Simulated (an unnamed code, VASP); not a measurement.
TiSe: VASP beside the unnamed code

Contents of INCAR:

```
PREC = Accurate ; ENCUT = 520
EDIFF = 1E-7 ; ISMEAR = -1
SIGMA = 0.05 ; LREAL = False
LASPH = True ; NELM = 60
ALGO = Normal ; ISIF = 2
LWAVE = False ; LCHARG = False
GGA = PE ; NBANDS = 26
```

The input KPOINTS:

```
regular mesh
0
Gamma
  9 9 5
```

POSCAR

```
TiSe
1.0
    3.5590000000      0.0000000000      0.0000000000
   -1.7795000000      3.0821844121      0.0000000000
    0.0000000000      0.0000000000      6.2200000000
Se Ti
2 2
Direct
    0.6565190000      0.3386410000      0.7469980000
    0.3336700000      0.6599050000      0.2480840000
   -0.0009850000     -0.0047120000      0.5036160000
   -0.0126920000      0.0060950000     -0.0012750000
```

The input input.yaml:

```yaml
crystal:
  lattice:
    - [3.559, 0.0, 0.0]
    - [-1.7795, 3.0821844121, 0.0]
    - [0.0, 0.0, 6.22]
  atoms:
    - { symbol: Se, position: [0.656519, 0.338641, 0.746998] }
    - { symbol: Se, position: [0.33367, 0.659905, 0.248084] }
    - { symbol: Ti, position: [-0.000985, -0.004712, 0.503616] }
    - { symbol: Ti, position: [-0.012692, 0.006095, -0.001275] }
hamiltonian:
  xc: pbe
  pseudopotentials: { kind: paw }
kpoints:
  mp_grid: { grid: [9, 9, 5] }
scf:
  occupations: { method: fermi_dirac, width: 0.05 }
output:
  forces: true
  stress: true
  eigenvalues: true
```

Change from the starting cell: atoms moved at random, drawn with an rms of 0.05 Å.

Alike in both runs: task single point; functional PBE; k mesh 9 × 9 × 5; occupations fermi-dirac, width 0.05 eV; no spin polarisation.

```csv
,VASP,unnamed code
version,VASP 6.6.1,unnamed code
potentials or method,"VASP PAW PBE potentials, release 64 (Se, Ti_sv)",unnamed-code PAW
plane-wave cutoff (eV),520,420
valence electrons in the cell,36,56
```

VASP gave:

| Quantity | Value |
| --- | --- |
| gap on the k mesh at the Fermi level (eV) | none |
| pressure (GPa) | 5.0 |
| largest component of the traceless stress (GPa) | 6.72 |
| rms of the force components (eV/Å) | 0.235 |

Estimate the unnamed code's values.

gap on the k mesh at the Fermi level (eV): none; pressure (GPa): 4.8; largest component of the traceless stress (GPa): 6.72; rms of the force components (eV/Å): 0.233.

Atom by atom the forces differ by 0.002 eV/Å (rms over components). A gap of «none» marks a metal or a gap that the smearing closes. With one functional, cell and mesh, what is left measures potentials, basis and numerics. The two sets of potentials don't hold the same shells in valence.

Run times:

|  | VASP | unnamed code |
| --- | --- | --- |
| wall time | not given | 20 s |
| run on | 1 core | 2 threads |
| processor | Intel Xeon Platinum 8488C (Sapphire Rapids) | Arm Neoverse V1 |
| launch command | `mpirun -np 1 vasp_std > vasp.out` | `dft run input.yaml --threads 2 --pin off --max-ram 5120MiB --backend cpu --events-out ev --progress --plain --runs-dir out` |

Each time is that of a single run on a shared host, so it is rough. A time includes anything else that the run computed. The unnamed code was a development build. These times show the scale of the cost.
